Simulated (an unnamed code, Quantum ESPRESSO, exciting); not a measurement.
## LaBi: programs and potentials compared

```
Bi La
1.0
     0.00000    3.28250    3.28250
     3.28250    0.00000    3.28250
     3.28250    3.28250    0.00000
Bi La
1 1
Cartesian
  3.2825 3.2825 3.2825
  0.0000 0.0000 0.0000
```

Alike in all runs: task equation of state; functional PBEsol; k mesh 7 × 7 × 7; occupations fermi-dirac, width 0.05 eV; no spin polarisation; no spin-orbit coupling.

| program and potentials | plane-wave cutoff (eV) | notes | equilibrium volume (Å³/atom) | bulk modulus (GPa) |
| --- | --- | --- | --- | --- |
| Quantum ESPRESSO, PseudoDojo 0.4.1 SR PBEsol standard | 1497 | - | 35.23 | 53.0 |
| unnamed code, all-electron LAPW, scalar-relativistic | - | - | 35.27 | 52.9 |
| exciting, all-electron LAPW+lo, shipped species files, valence relativity iora* | - | - | 35.29 | 52.9 |

The equilibrium volume spans 35.23 (Quantum ESPRESSO, PseudoDojo 0.4.1 SR PBEsol standard) to 35.29 Å³/atom (exciting, all-electron LAPW+lo, shipped species files, valence relativity iora*), with all-electron results at 35.27 to 35.29. The bulk modulus spans 52.9 (unnamed code, all-electron LAPW, scalar-relativistic) to 53.0 GPa (Quantum ESPRESSO, PseudoDojo 0.4.1 SR PBEsol standard), with all-electron results at 52.9. For a metal such a mesh isn't converged, which the comparison doesn't need.

The functional is the same throughout but for its coding, so the spread measures potentials, basis and numerics; runs on potential files found faulty are left out.

Wall-clock times with 2 atoms in the input, where recorded: PBEsol equation of state in the unnamed code, 26 s on 2 threads of Arm Neoverse V2. Each time covers all that its run computed. The hosts were shared, and the unnamed code was a development build. The version of Quantum ESPRESSO was 7.5.
